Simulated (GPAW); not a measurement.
Input of a GPAW 26.7.0 run:

File run.py:

```python
from ase import Atoms
from ase.calculators.mixing import SumCalculator
from ase.filters import FrechetCellFilter
from ase.io import write
from ase.optimize import LBFGS
from dftd3.ase import DFTD3
from gpaw import GPAW, PW, setup_paths

setup_paths.insert(0, '.')

atoms = Atoms(['As', 'Ga'],
              cell=[[0.0, 2.82685, 2.82685],
                    [2.82685, 0.0, 2.82685],
                    [2.82685, 2.82685, 0.0]],
              scaled_positions=[[0.75, 0.75, 0.75],
                                [0.0, 0.0, 0.0]],
              pbc=True)

calc = GPAW(mode=PW(600),
            xc='PBEsol',
            kpts={'size': (8, 8, 8), 'gamma': True},
            occupations={'name': 'fermi-dirac', 'width': 0.05},
            nbands=11,
            convergence={'density': 1e-05, 'forces': 0.0001},
            maxiter=150,
            txt='gpaw.txt')
atoms.calc = SumCalculator([calc, DFTD3(method='pbesol', damping='d3bj')])
opt = LBFGS(FrechetCellFilter(atoms), trajectory='relax.traj', logfile='-')
done = opt.run(fmax=0.05, steps=60)
calc.write('gs.gpw')
write('result.traj', atoms)
print('Converged:', done)
print('Cell:', atoms.cell.cellpar().round(4))
print('Volume:', round(atoms.get_volume(), 4))
print(atoms.get_scaled_positions().round(5))
```

Potentials or basis: PAW data sets generated in the run's folder for this functional, pw.

Command:

```sh
$ gpaw-setup -f PBEsol As Ga
$ OMP_NUM_THREADS=1 python run.py
```

(1) Estimate the space group after relaxing (to 0.05 Å).

(2) Estimate the relaxed volume.

(3) What does it give for the dispersion energy per atom?

Answers

(1) F-43m (No. 216).

(2) 22.35 Å³/atom.

(3) -0.302 eV.

Caveat: the real-space grid changes only in steps as the cell moves.

Cost: the PBEsol+D3(BJ) cell relaxation behind this (2 atoms in its input) took 30 s of wall time on one thread of Arm Neoverse V1. The host was shared with other jobs, which can slow a run.
